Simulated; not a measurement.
**AlAs: energy along a strain**

AlAs, F-43m, a = 5.661 Å (as given, not relaxed at this level: 0.5 GPa). The program: PBEsol, PAW, 420 eV, Γ-centred 8×8×8 mesh on 2 atoms, Gaussian smearing 0.05 eV; no spin polarisation. Cell vectors (Å): 0.000 2.830 2.830; 2.830 0.000 2.830; 2.830 2.830 0.000. The cell is strained by x per cent times the pattern (0 0 0 0 1 0) in the order xx yy zz yz xz xy (engineering shears), with fractional coordinates held. y is the free energy over the start, V0 = 22.675 Å³/atom. Symmetry makes y even in x.

| x (%) | y (meV/atom) |
| --- | --- |
| -4.00 | ? |
| -2.00 | 2.18 |
| 0.00 | 0.00 |
| 0.50 | 0.14 |
| 1.00 | 0.55 |
| 1.50 | 1.23 |
| 2.50 | 3.41 |
| 3.00 | 4.91 |
| 3.50 | 6.68 |

Q: Fit y = c2 x² + c4 x⁴ to the other rows, get the stiffness along the pattern, and predict the missing energy.

A: Least squares on the rows shown. y = 0.5460 x² − 5.686×10⁻⁵ x⁴. The clamped-ion stiffness p·C·p = 2 × 5.460 eV × 160.2 / 22.675 Å³ = 77 GPa, which is C55 in these axes (C44 of the cubic crystal) (second derivative at the start, which stands under stress). At x = -4.00 the fit asked for gives 8.72 meV/atom. The run gave 8.73 meV/atom, so the fit is 0.01 meV/atom too low, a small miss on the scale of the series.

Timing: 9 of the runs behind this (PBEsol single point; inputs of 2 atoms) needed 1.3 to 4 s of wall time each (median 3.5 s), on one thread (processor not recorded). The program was a development build.
